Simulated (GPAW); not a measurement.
Write an ASE script for GPAW 26.7.0 that does the following.

```yaml
Task: band structure
Functional: LDA
Potentials_or_basis: the program's PAW data sets (release 1.2.1) made for this functional
Cutoff: 800 eV
Basis: pw
k_mesh: 6 × 6 × 4
Occupations: fermi-dirac, width 0.05 eV
Spin: spin-orbit coupling, no magnetisation
Maxiter: 150
Band_path: GXMGZRAZ,XR,MA
Band_points: 100
spin_axis_theta_degrees: 54.7
spin_axis_phi_degrees: 45
Soc_after_scf: second variation
```

The structure of NaBi lies in NaBi.cif:

```cif
data_NaBi
_cell_length_a 3.40520362
_cell_length_b 3.40520362
_cell_length_c 4.86713862
_cell_angle_alpha 90.00000000
_cell_angle_beta 90.00000000
_cell_angle_gamma 90.00000000
_space_group_name_H-M_alt 'P1'
_space_group_name_Hall 'P 1'
_space_group_IT_number 1
loop_
_space_group_symop_operation_xyz
'x,y,z'
loop_
_atom_site_label
_atom_site_type_symbol
_atom_site_symmetry_multiplicity
_atom_site_Wyckoff_symbol
_atom_site_fract_x
_atom_site_fract_y
_atom_site_fract_z
_atom_site_occupancy
Bi1 Bi 1 a 0.0000000000 0.0000000000 0.0000000000 1
Na1 Na 1 a 0.5000000000 0.5000000000 0.5000000000 1
```

The cell is a database's computed one.

The input as run:

run.py

```python
import numpy as np
from ase.dft.bandgap import bandgap
from ase.io import read, write
from ase.units import GPa
from gpaw import GPAW, PW
from gpaw.spinorbit import soc_eigenstates

atoms = read('NaBi.cif')

calc = GPAW(mode=PW(800),
            xc='LDA',
            kpts={'size': (6, 6, 4), 'gamma': True},
            occupations={'name': 'fermi-dirac', 'width': 0.05},
            nbands=20,
            convergence={'density': 1e-05, 'energy': 1e-05},
            maxiter=150,
            txt='gpaw.txt')
atoms.calc = calc
energy = atoms.get_potential_energy()
forces = atoms.get_forces()
stress = atoms.get_stress()
calc.write('gs.gpw')
write('result.traj', atoms)
print(f'Energy: {energy:.6f} eV')
print('Forces (eV/A):')
print(forces.round(4))
print('Stress (GPa):', (stress / GPa).round(3))
print('Fermi level:', round(calc.get_fermi_level(), 4), 'eV')
print(f'Gap: {bandgap(calc)[0]:.4f} eV, direct: {bandgap(calc, direct=True)[0]:.4f} eV')

path = atoms.cell.bandpath('GXMGZRAZ,XR,MA', npoints=100, eps=1e-4)
bs_calc = calc.fixed_density(kpts=path, symmetry='off', nbands=33,
                             convergence={'bands': 'CBM+6.0', 'eigenstates': 1e-6}, txt='bands.txt')
bs = bs_calc.band_structure()
bs.write('bs.json')
print(f'Gap on the path: {bandgap(bs_calc)[0]:.4f} eV')

soc = soc_eigenstates(bs_calc, theta=54.7, phi=45)
np.savetxt('soc_bands.dat', soc.eigenvalues(), fmt='%.4f')
mesh = soc_eigenstates('gs.gpw', theta=54.7, phi=45)
np.savetxt('soc_mesh.dat', mesh.eigenvalues(), fmt='%.4f')
print('Fermi level with spin-orbit coupling:', round(mesh.fermi_level, 4), 'eV')
```

Potentials or basis: the program's PAW data sets (release 1.2.1) made for this functional, pw.

Command:

```console
$ OMP_NUM_THREADS=1 python run.py
```

Results of the run:

- Pressure: -1.9 GPa
- Band gap along the path: none (metal or under the smearing width)

Caveat: spin-orbit coupling was added after a scalar SCF, so levels and gaps hold it while energy, forces, pressure and moments don't; this program's spin-orbit splittings come out too wide for heavy elements.

Run time: 91 s on 1 thread of Arm Neoverse V1, with other jobs on the host, peak memory 0.46 GiB.
